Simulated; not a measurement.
# Run, Sr2CoReO6

The input, for the program (plane waves, PAW):

```yaml
crystal:
  lattice:
    - [0.0, 5.610403, 0.0]
    - [5.610403, 0.0, 0.0]
    - [2.805202, 2.805202, -4.009606]
  atoms:
    - { symbol: O, position: [0.2282, 0.2897, 0.0] }
    - { symbol: O, position: [0.2897, 0.7718, 0.0] }
    - { symbol: O, position: [0.7718, 0.7103, 0.0] }
    - { symbol: O, position: [0.7103, 0.2282, 0.0] }
    - { symbol: Co, position: [0.0, 0.0, 0.0] }
    - { symbol: Re, position: [0.5, 0.5, 0.0] }
    - { symbol: Sr, position: [0.75, 0.25, 0.5] }
    - { symbol: Sr, position: [0.25, 0.75, 0.5] }
    - { symbol: O, position: [0.2575, 0.2575, 0.485] }
    - { symbol: O, position: [0.7425, 0.7425, 0.515] }
  symmetry: { tolerance: 0.0003 }
kpoints:
  mp_grid: { grid: [6, 6, 6], shift: [0, 0, 0] }
  band_path:
    path:
      - [0.0, 0.0, 0.0]
      - [0.5, 0.5, 0.5]
      - [0.5, 0.5, 0.75]
      - [0.5, 0.0, 0.5]
      - [0.0, 0.0, 0.0]
      - [0.0, 0.0, 0.5]
      - [0.25526576, 0.0, 0.62763288]
      - [0.74473424, 0.0, 0.37236712]
      - [0.0, 0.0, 0.0]
      - [0.5, 0.5, 0.5]
      - [0.74473424, 0.25526576, 0.5]
    npoints: 6
magnetization:
  spin_polarized: false
scf:
  occupations: { method: fermi_dirac }
  lower_state_search: "off"
  max_iter: 200
hamiltonian:
  pseudopotentials: { kind: paw }
  xc: r2scan
basis:
  ecutwfc: 500
  fft_grid_basis: typed
output:
  forces: true
  stress: true
  eigenvalues: true
  bader: true
  populations: true
  elf: true
  write_potential: true
  volumetric_format: npy
  dos:
    e_range: [-12, 8]
    de: 0.05
    projected: { site_lists: { Co: [Co], O: [O], Re: [Re], Sr: [Sr] } }
checkpoint:
  read: saved_state
```

The saved state is an earlier solution for the same cell, perhaps on another mesh. 

Excerpt of what it printed:

```
Pseudopotentials: kind: paw
Pseudopotential: O, paw, valence charge 6, recommended cutoff 500 eV (meta_gga), O.paw
Pseudopotential: Co, paw, valence charge 17, recommended cutoff 500 eV (meta_gga), Co.paw
Pseudopotential: Re, paw, valence charge 15, recommended cutoff 500 eV (meta_gga), Re.paw
Pseudopotential: Sr, paw, valence charge 10, recommended cutoff 500 eV (meta_gga), Sr.paw
Functional definition: r2SCAN
  exchange = r2scan_x(k0 = k0, k1 = k1, a1 = a1)
  correlation = r2scan_c
Crystal: 10 atoms, lattice volume = 126.209 Å³
Basis set: ecut = 500 eV, 3183 PW (Γ), exchange–correlation on 180×180×180 points (64 copies of the dense FFT grid, shifted against one another)
Bands: 54, of which v1, the nominal top of the filled ones, is band 44 counted from 1 (43 counted from 0)
Symmetry: 8 space group operations
Space group: I4/m (ITA 87), of the structure as read, at distance tolerance 1.5e-3 Å
k-points: 36 of 216
Initial density: read from a saved state, or passed on in memory by an earlier SCF of this step, an earlier step, the calling program or the single point that the run made first
Functional: x = r2scan, c = r2scan; τ floored in thin density (d = 2e-4 eV/Å³)
SCF iter   1: F=-26540.4434 eV  Δρ=4.43e-3  dr2=3.87e-3  dr2_τ=2.27e-2
SCF iter   2: F=-26540.3746 eV  Δρ=8.26e-3  dr2=8.22e-2  dr2_τ=3.47e-3  recentre
SCF iter   3: F=-26540.4441 eV  Δρ=3.79e-3  dr2=3.57e-3  dr2_τ=3.56e-3
SCF iter   4: F=-26540.4464 eV  Δρ=3.00e-3  dr2=8.42e-4  dr2_τ=2.71e-3
SCF iter   5: F=-26540.4466 eV  Δρ=1.35e-3  dr2=1.90e-4  dr2_τ=5.78e-4
SCF iter   6: F=-26540.4466 eV  Δρ=1.99e-4  dr2=4.89e-5  dr2_τ=2.76e-6
SCF iter   7: F=-26540.4469 eV  Δρ=5.56e-5  dr2=1.74e-6  dr2_τ=3.45e-7
SCF iter   8: F=-26540.4469 eV  Δρ=4.39e-5  dr2=1.58e-6  dr2_τ=1.27e-7
SCF iter   9: F=-26540.4469 eV  Δρ=2.88e-5  dr2=8.24e-7  dr2_τ=1.95e-8
SCF iter  10: F=-26540.4469 eV  Δρ=1.33e-5  dr2=2.29e-7  dr2_τ=3.91e-9
SCF iter  11: F=-26540.4469 eV  Δρ=7.96e-6  dr2=8.35e-8  dr2_τ=1.68e-9
Free energy (F): -26540.4469 eV
Harris-Foulkes:  -26540.4469 eV  (|F-HF|=7.72e-8)
Internal energy: -26540.1850 eV  (E = F + TS)
E sigma→0 (E₀):  -26540.3160 eV
Entropy (-TS):   -0.2619 eV (-26.185 meV/atom)
Fermi energy:    12.0188 eV
--- Per-component energies (eV) ---
  E_band       = -759.9383
  E_kinetic    = 2528.9084
  E_local      = -8380.1027  (includes V_loc(G=0)·N_el)
  E_nonlocal   = 1199.0229
  E_hartree    = 3153.1609
  E_xc         = -1308.7076
  E_vxc        = -1553.7241  (∫ρ·V_xc dr)
  E_paw        = -16602.7872  (= ΣΔE_a)
  E_vpaw       = -951.4701  (= ΣTr[D̂ρ^β])
  E_aug_tail   = 0.0059  (compensation charges beyond the density's cutoff)
  E_vtau       = 91.1167  (kinetic-family band-sum trace: ∫τ·v_τ [+ j·A + Jᵃ·Aᵃ] dr)
  E_ewald      = -7128.4358
  E_core_change = -1.2498  (= ΣΔE_core)
  E_smearing   = -0.2619  (= −TS)
--- Forces (eV/Å), atoms counted from 1 ---
  atom   1  O     -0.1644    -0.3985     0.0000
  atom   2  O      0.3985    -0.1644     0.0000
  atom   3  O      0.1644     0.3985     0.0000
  atom   4  O     -0.3985     0.1644     0.0000
  atom   5  Co     0.0000     0.0000     0.0000
  atom   6  Re     0.0000     0.0000     0.0000
  atom   7  Sr     0.0000     0.0000     0.0000
  atom   8  Sr     0.0000     0.0000     0.0000
  atom   9  O      0.0000     0.0000     0.0615
  atom  10  O      0.0000     0.0000    -0.0615
--- Stress (GPa, compression-positive) ---
       -8.6363       0.0000       0.0000
        0.0000      -8.6363       0.0000
        0.0000       0.0000     -10.2549
  P = ⅓ Tr σ = -9.1758 GPa (-91.758 kbar)
--- Löwdin populations: 10 sites ---
  site symbol       q [e]
     0      O      6.9153
     1      O      6.9153
     2      O      6.9153
     3      O      6.9153
     4     Co     15.9473
     5     Re     13.2840
     6     Sr      8.2799
     7     Sr      8.2799
     8      O      6.9249
     9      O      6.9249
  spilling = 0.0079 (of n_electrons = 88.0000)
```

Origin: a database entry at a rescaled volume. Caveats: no spin polarisation, so a magnetic state may lie lower.

The run behind this (10 atoms in its input) took 2.5 min on one thread (processor not recorded). The program was a development build.
